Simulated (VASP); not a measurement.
# CsI (Fm-3m) in VASP: a series of runs

Runs on CsI. Level: PBEsol. Tasks: single point.

Program: VASP 6.6.1. These are calculated values, not measurements. Logs are shortened: lines on timing, memory, paths and dates and some standing lists are left out, and cuts for length are marked.

## 1. The structure

The structure is cubic, space group Fm-3m (No. 225). Conventional cell: a = 7.810 Å, b = 7.810 Å, c = 7.810 Å, α = 90.00°, β = 90.00°, γ = 90.00°. Cs (site symmetry m-3m) is surrounded by 6 I at 3.91 Å. I (site symmetry m-3m) is surrounded by 6 Cs at 3.91 Å.

The cell comes from a database or a generator and needn't be the stable form of this composition.

## 2. Single point, PBEsol

The input, INCAR:

```
PREC     = Accurate       # precision mode
ENCUT    = 460            # plane-wave cutoff, eV
EDIFF    = 0.01           # SCF threshold, eV
ISMEAR   = 0              # smearing method
SIGMA    = 0.05           # smearing width, eV
LREAL    = F              # projectors in reciprocal space
LASPH    = T              # aspherical terms in the spheres
NELM     = 100            # most SCF steps
ALGO     = Normal         # electronic algorithm
ISIF     = 2              # what is computed and relaxed
LWAVE    = F              # write WAVECAR
LCHARG   = F              # write CHGCAR
GGA      = PS             # functional
ADDGRID  = F
```

The input, KPOINTS:

```
regular mesh
0
Gamma
  4 4 4
```

The input, POSCAR:

```
CsI
1.0
    0.0000000000      3.9050812520      3.9050812520
    3.9050812520      0.0000000000      3.9050812520
    3.9050812520      3.9050812520      0.0000000000
Cs I
1 1
Direct
    0.0068730000      0.0052240000      0.0037130000
    0.4739350000      0.5114000000      0.5078310000
```

Potentials or basis: VASP PAW PBE potentials, release 64 (Cs_sv, I).

The run is started by

```sh
cat potpaw_PBE.64/Cs_sv/POTCAR potpaw_PBE.64/I/POTCAR > POTCAR
mpirun -np 1 vasp_std > vasp.out
```

OUTCAR:

```text
PREC = Accurate
   ENCUT = 460
   EDIFF = 0.01
   ISMEAR = 0
   LREAL = F
   LASPH = T
   NELM = 100
   ISIF = 2
   GGA = PS

 Found     36 irreducible k-points:

 Following reciprocal coordinates:
            Coordinates               Weight
  0.000000  0.000000  0.000000      1.000000
  0.250000  0.000000  0.000000      2.000000
  0.000000  0.250000  0.000000      2.000000
  0.000000  0.000000  0.250000      2.000000
  0.250000  0.250000  0.250000      2.000000
  0.500000  0.000000  0.000000      1.000000
   k-points           NKPTS =     36   k-points in BZ     NKDIM =     36   number of bands    NBANDS=     12
   number of dos      NEDOS =    301   number of ions     NIONS =      2
   total plane-waves  NPLWV =  64000
   dimension x,y,z NGX =    40 NGY =   40 NGZ =   40
   dimension x,y,z NGXF=    80 NGYF=   80 NGZF=   80
   ions per type =               1   1
   NGX,Y,Z   is equivalent  to a cutoff of  12.04, 12.04, 12.04 a.u.
   NGXF,Y,Z  is equivalent  to a cutoff of  24.08, 24.08, 24.08 a.u.
 SYSTEM =  unknown system
   PREC   = accura    normal or accurate (medium, high low for compatibility)
   ISTART =      0    job   : 0-new  1-cont  2-samecut
   ICHARG =      2    charge: 1-file 2-atom 10-const
   ISPIN  =      1    spin polarized calculation?
   LNONCOLLINEAR =      F non collinear calculations
   LSORBIT =      F    spin-orbit coupling
   LASPH  =      T    aspherical Exc in radial PAW
   ENCUT  =  460.0 eV  33.81 Ry    5.81 a.u.   9.66  9.66  9.66*2*pi/ulx,y,z
   NELM   =    100;   NELMIN=  2; NELMDL= -5     # of ELM steps
   EDIFF  = 0.1E-01   stopping-criterion for ELM
   LREAL  =      F    real-space projection
   EDIFFG = 0.1E+00   stopping-criterion for IOM
   NSW    =      0    number of steps for IOM
   IBRION =     -1    ionic relax: 0-MD 1-quasi-New 2-CG
   NFREE  =      0    steps in history (QN), initial steepest desc. (CG)
   ISIF   =      2    stress and relaxation
   ISYM   =      2    0-nonsym 1-usesym 2-fastsym
   POTIM  = 0.5000    time-step for ionic-motion
   TEBEG  =    0.0;   TEEND  =   0.0 temperature during run
   PSTRESS=    0.0 pullay stress
   NELECT =      16.0000    total number of electrons
   NUPDOWN=      -1.0000    fix difference up-down
   EMIN   =  10.00;   EMAX   =-10.00  energy-range for DOS
   EFERMI =   0.00;   METHOD = LEGACY
   ISMEAR =     0;   SIGMA  =   0.05  broadening in eV -4-tet -1-fermi 0-gaus
   EFERMI_NEDOS =   21; number of points for ismear=-14 and -15
   IALGO  =     38    algorithm
   IMIX   =      4    mixing-type and parameters
     AMIX     =   0.40;   BMIX     =  1.00
     AMIX_MAG =   1.60;   BMIX_MAG =  1.00
  volume/ion in A,a.u.               =      59.55       401.87
  Fermi-wavevector in a.u.,A,eV,Ry     =   0.838445  1.584432  9.564767  0.702991
  Thomas-Fermi vector in A             =   1.952501
   LORBIT       =      0    0 simple, 1 ext, 2 COOP (PROOUT), +10 PAW based schemes
   GGA     = PS    functional components
   LHFCALC =     F    Hartree Fock is set to
   AEXX    =    0.0000 exact exchange contribution
   IVDW    =     0    specifies the selected vdW correction
   LEPSILON=     F    determine dielectric tensor
   LRPA    =     F    only Hartree local field effects (RPA)
 non-spin polarized calculation
 Gauss-broadening in eV      SIGMA  =   0.05
  energy-cutoff  :      460.00
  volume of cell :      119.10
 maximum number of plane-waves:      2698
 NGX is ok and might be reduce to    40
   NGX = 19   NGY = 19   NGZ = 19

 number of electron      16.0000000 magnetization

 Free energy of the ion-electron system (eV)
  ---------------------------------------------------
  ext. energy  EPLUGINS =         0.00000000
  ---------------------------------------------------
  free energy    TOTEN  =        -5.74627754 eV

  energy without entropy =       -5.74627754  energy(sigma->0) =       -5.74627754

 E-fermi :  -0.6356     XC(G=0):  -6.8823

 val. band max:       -0.8515352904   @ k =   0.0000   0.0000   0.0000
 cond. band min:       2.9089505078   @ k =   0.0000   0.0000   0.0000
 fundamental gap:      3.7604857982
 Fermi energy:        -0.6355517769

 k-point     1 :       0.0000    0.0000    0.0000
  band No.  band energies     occupation
      1     -20.8061      2.00000
      2     -11.0656      2.00000
      3      -7.5862      2.00000
      4      -7.5840      2.00000
      5      -7.5825      2.00000
      6      -0.8527      2.00000
      7      -0.8517      2.00000
      8      -0.8515      2.00000
      9       2.9090      0.00000
     10       4.7566      0.00000
     11       4.7698      0.00000
     12       4.7877      0.00000

 k-point     2 :       0.2500    0.0000    0.0000
  band No.  band energies     occupation
      1     -20.8024      2.00000
      2     -11.0843      2.00000
      3      -7.5881      2.00000
      4      -7.5866      2.00000
      5      -7.5631      2.00000
      6      -1.2961      2.00000
      7      -1.0261      2.00000
      8      -1.0258      2.00000
      9       3.9536      0.00000
     10       4.8050      0.00000
     11       5.3212      0.00000
     12       5.3268      0.00000

 k-point     3 :       0.0000    0.2500    0.0000
  band No.  band energies     occupation
      1     -20.8023      2.00000
      2     -11.0855      2.00000
      3      -7.5904      2.00000
      4      -7.5867      2.00000
      5      -7.5597      2.00000
      6      -1.2970      2.00000
      7      -1.0235      2.00000
      8      -1.0180      2.00000
      9       3.9578      0.00000
     10       4.7600      0.00000
     11       5.3047      0.00000
     12       5.3196      0.00000

 k-point     4 :       0.0000    0.0000    0.2500
  band No.  band energies     occupation
      1     -20.8023      2.00000
      2     -11.0855      2.00000
      3      -7.5905      2.00000
      4      -7.5867      2.00000
      5      -7.5597      2.00000
      6      -1.2970      2.00000
      7      -1.0234      2.00000
      8      -1.0178      2.00000
      9       3.9579      0.00000
     10       4.7591      0.00000
     11       5.3043      0.00000
     12       5.3195      0.00000

 k-point     5 :       0.2500    0.2500    0.2500
  band No.  band energies     occupation
      1     -20.8023      2.00000
      2     -11.0850      2.00000
      3      -7.5884      2.00000
      4      -7.5878      2.00000
      5      -7.5611      2.00000
      6      -1.2966      2.00000
      7      -1.0244      2.00000
      8      -1.0217      2.00000
      9       3.9558      0.00000
     10       4.7804      0.00000
     11       5.3100      0.00000
     12       5.3247      0.00000

 k-point     6 :       0.5000    0.0000    0.0000
  band No.  band energies     occupation
      1     -20.7986      2.00000
      2     -11.1028      2.00000
      3      -7.5900      2.00000
      4      -7.5882      2.00000
      5      -7.5450      2.00000
      6      -1.6373      2.00000
      7      -1.1835      2.00000
      8      -1.1829      2.00000
      9       4.8740      0.00000
     10       5.4270      0.00000
     11       6.4383      0.00000
     12       6.4591      0.00000

 [... further k-points ...]
[... 5 lines left out ...]
  --------------------------------------------------------------------------------------
  -------------------------------------------------------------------------------------
  Total       -0.3832599     -0.3147488     -0.3256913      0.0048986     -0.0132754      0.0046741
  in kB       -5.1556543     -4.2340353     -4.3812345      0.0658966     -0.1785816      0.0628760
  external PRESSURE =      -4.5903080 kB  Pullay stress =       0.0000000 kB

 VOLUME and BASIS-vectors are now :
 -----------------------------------------------------------------------------
  energy-cutoff  :      460.00
  volume of cell :      119.10
      direct lattice vectors                 reciprocal lattice vectors
     0.000000000  3.905081252  3.905081252    -0.128038309  0.128038309  0.128038309
     3.905081252  0.000000000  3.905081252     0.128038309 -0.128038309  0.128038309
     3.905081252  3.905081252  0.000000000     0.128038309  0.128038309 -0.128038309

 POSITION                                       TOTAL-FORCE (eV/Angst)
 -----------------------------------------------------------------------------------
      0.03490      0.04134      0.04724         0.024288     -0.071614     -0.066075
      3.98018      3.83388      3.84781        -0.024288      0.071614      0.066075
 -----------------------------------------------------------------------------------
    total drift:                               -0.001639      0.004116      0.003797

  FREE ENERGIE OF THE ION-ELECTRON SYSTEM (eV)
  ---------------------------------------------------
  free  energy   TOTEN  =        -5.7462775406 eV

  energy  without entropy=       -5.7462775406  energy(sigma->0) =       -5.74627754
```

It took 11 s on 1 thread of Intel Xeon 6975P-C (Granite Rapids), shared host; peak memory 0.25 GiB.

The run converged, but some of its settings lie outside the range that counts as converged, so its numbers aren't taken as properties of the crystal.

What came out:

| Quantity | Value |
| --- | --- |
| Free energy | -5.7463 eV |
| Pressure | -0.5 GPa |
| Largest force | 0.100 eV/Å |
| Band gap on the k mesh | 3.76 eV, direct |

Caveat: the PAW data sets were made with another functional, which shifts forces and pressure a little; spin-orbit coupling is left out, which moves the levels of the heavy elements.

## 3. Single point, PBEsol

Changes to INCAR since step 2:

```diff
@@ -2,3 +2,3 @@
 ENCUT    = 460            # plane-wave cutoff, eV
-EDIFF    = 0.01           # SCF threshold, eV
+EDIFF    = 0.001          # SCF threshold, eV
 ISMEAR   = 0              # smearing method
```

KPOINTS is that of step 2.

The input, POSCAR:

```
CsI
1.0
    0.0000000000      3.9050812520      3.9050812520
    3.9050812520      0.0000000000      3.9050812520
    3.9050812520      3.9050812520      0.0000000000
Cs I
1 1
Direct
    0.0000000000      0.0000000000      0.0000000000
    0.5000000000      0.5000000000      0.5000000000
```

Potentials or basis: VASP PAW PBE potentials, release 64 (Cs_sv, I).

The run is started by

```sh
cat potpaw_PBE.64/Cs_sv/POTCAR potpaw_PBE.64/I/POTCAR > POTCAR
mpirun -np 1 vasp_std > vasp.out
```

Run time: 5 s. Hardware: 1 thread of Intel Xeon 6975P-C (Granite Rapids), shared host; peak memory 0.23 GiB.

The run converged, but some of its settings lie outside the range that counts as converged, so its numbers aren't taken as properties of the crystal.

Results:

| Property | Result |
| --- | --- |
| Free energy | -5.7546 eV |
| Pressure | -0.6 GPa |
| Band gap on the k mesh | 3.76 eV, direct |

Caveat: the PAW data sets were made with another functional, which shifts forces and pressure a little; spin-orbit coupling is left out, which moves the levels of the heavy elements.

## 4. Single point, PBEsol

INCAR is that of step 3.

KPOINTS is that of step 3.

The input, POSCAR:

```
CsI
1.0
    0.0000000000      3.9050812520      3.9050812520
    3.9050812520      0.0000000000      3.9050812520
    3.9050812520      3.9050812520      0.0000000000
Cs I
1 1
Direct
    0.0068730000      0.0052240000      0.0037130000
    0.4739350000      0.5114000000      0.5078310000
```

The run is started by

```sh
cat potpaw_PBE.64/Cs_sv/POTCAR potpaw_PBE.64/I/POTCAR > POTCAR
mpirun -np 1 vasp_std > vasp.out
```

It took 13 s on 1 thread of Intel Xeon 6975P-C (Granite Rapids), shared host; peak memory 0.25 GiB.

The run converged, but some of its settings lie outside the range that counts as converged, so its numbers aren't taken as properties of the crystal.

What came out:

```yaml
Free_energy: -5.7465 eV
Pressure: -0.5 GPa
Largest_force: 0.103 eV/Å
Band_gap_on_the_k_mesh: 3.77 eV, direct
```

Caveat: the PAW data sets were made with another functional, which shifts forces and pressure a little; spin-orbit coupling is left out, which moves the levels of the heavy elements.

## 5. For comparison

An earlier run on the cell as given: functional PBE; potentials or basis VASP PAW PBE potentials, release 64 (Cs_sv, I); cutoff 520 eV; k mesh 6 × 6 × 6; occupations fermi-dirac, width 0.05 eV; no spin polarisation.

* Pressure: 0.2 GPa
* Band gap on the k mesh: 3.90 eV, direct
